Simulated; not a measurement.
**YTe under pressure**

These are results of DFT PBEsol, scalar-relativistic, plane waves, PAW, not measurements. Settings: 420 eV plane-wave cutoff, Γ-centred 12×12×12 mesh, Fermi-Dirac smearing of 0.15 eV. No spin polarisation. Phonons by linear response, acoustic sum rule imposed.

The cell, relaxed at this level:
```cif
data_structure
_symmetry_space_group_name_H-M 'Fm-3m'
_symmetry_Int_Tables_number 225
_cell_length_a 6.0842
_cell_length_b 6.0842
_cell_length_c 6.0842
_cell_angle_alpha 90.000
_cell_angle_beta 90.000
_cell_angle_gamma 90.000
_cell_volume 225.22
loop_
_atom_site_label
_atom_site_type_symbol
_atom_site_symmetry_multiplicity
_atom_site_Wyckoff_symbol
_atom_site_fract_x
_atom_site_fract_y
_atom_site_fract_z
_atom_site_occupancy
Y1 Y 4 a 0.00000 0.00000 0.00000 1
Te1 Te 4 b 0.50000 0.00000 0.00000 1
```

In a metal, frequencies and elastic constants depend on the k mesh and the smearing, soft modes and shear constants most. Spin–orbit coupling is left out, which matters for heavy elements.

Question: The cell is relaxed again at 3 and 10 GPa. How do volume, gap and optical modes at Γ (cm⁻¹, counted from the lowest optical one; a degenerate one stands once) change?

Answer:
```
          0 GPa  3 GPa  10 GPa
    V/V0  1.000  0.960   0.892
gap (eV)   0.00   0.00    0.00
  mode 1    175    189     216
```

Timing: 3 timed runs behind this (PBEsol phonon) took 40 to 45 s of wall time each, on one thread of Arm Neoverse V1 or Arm Neoverse V2. Launch command: `dft run input.yaml --threads 1 --pin off --max-ram 3072MiB --backend cpu --events-out ev --progress --plain --runs-dir out`. The hosts were shared with other jobs. The program was a development build.
